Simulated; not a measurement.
# HfS2 under changes of volume

One of the cells (23.157 Å³/atom); the others are scaled copies at fixed shape and fractional positions:

```xyz
3
Lattice="3.6397 0.0000 0.0000 -1.8198 3.1520 0.0000 0.0000 0.0000 6.0556" Properties=species:S:1:pos:R:3 pbc="T T T"
Hf    0.0000    0.0000    0.0000
S     0.0000    2.1014    1.4294
S     1.8198    1.0507    4.6262
```

The cell is a database's computed one.

```yaml
Program: an electronic-structure code
Functional: PBE
Potentials_or_basis: built-in PAW
Cutoff: "420 eV (not typed: the program's choice for these potentials)"
k_mesh: 8 × 8 × 5
Occupations: fermi-dirac, width 0.05 eV
Spin: no spin polarisation
```

| volume (Å³/atom) | energy over the lowest point (meV/atom) | pressure (GPa) | gap on the mesh (eV) | largest force (eV/Å) |
| --- | --- | --- | --- | --- |
| 21.768 | 46.95 | 8.7 | 1.12 | 1.043 |
| 22.231 | ? | ? | ? | ? |
| 22.694 | 10.94 | 3.9 | 1.18 | 0.472 |
| 23.157 | 2.64 | 1.9 | 1.20 | 0.216 |
| 23.620 | 0.00 | 0.0 | 1.22 | 0.022 |
| 24.084 | 2.50 | -1.7 | 1.24 | 0.244 |
| 24.547 | 9.64 | -3.2 | 1.26 | 0.451 |

Problem. What does the run at 22.231 Å³/atom give?

Solution. Energy over the lowest point 25.50 meV/atom; pressure 6.2 GPa; gap on the mesh 1.15 eV; largest force 0.747 eV/Å.

Worked out: A Birch-Murnaghan fit of order 3 (a polynomial in V^(-2/3)) to the other rows has its minimum at 23.62 Å³/atom with B0 = V·E''(V) = 90 GPa and B' = 4.0 at fixed shape and positions, which overstates the stiffness. It gives 25.49 meV/atom at 22.231 Å³/atom, against the run's 25.50, and -dE/dV = 6.2 GPa, against 6.2. A straight line through the other rows of the gap, of slope 1.14 eV per unit of ln V, gives 1.15 eV, against the run's 1.15.

Energies are extrapolated to zero smearing.

Caveats: odd divisions of the mesh miss points on the zone boundary, where band edges often lie, so the gap on the mesh can be too wide; spin-orbit coupling is left out, which moves the levels of the heavy elements; this functional lacks dispersion, which binds the layers, so the pressure and a relaxed spacing across them are unreliable; forces of over 1 eV/Å show positions far from the minimum, so gaps and moduli don't describe the material at rest (some runs).

A mesh can miss the band edges.

Cost: 7 timed runs behind this (PBE single point; inputs of 3 atoms) took 1.7 to 2.7 s of wall time each (median 2.2 s), on 2 threads of Arm Neoverse V1. Launch command: `dft run input.yaml --threads 2 --pin off --max-ram 5120MiB --backend cpu --events-out ev --progress --plain --runs-dir out`. The hosts were shared, so the times are rough. The program was a development build.
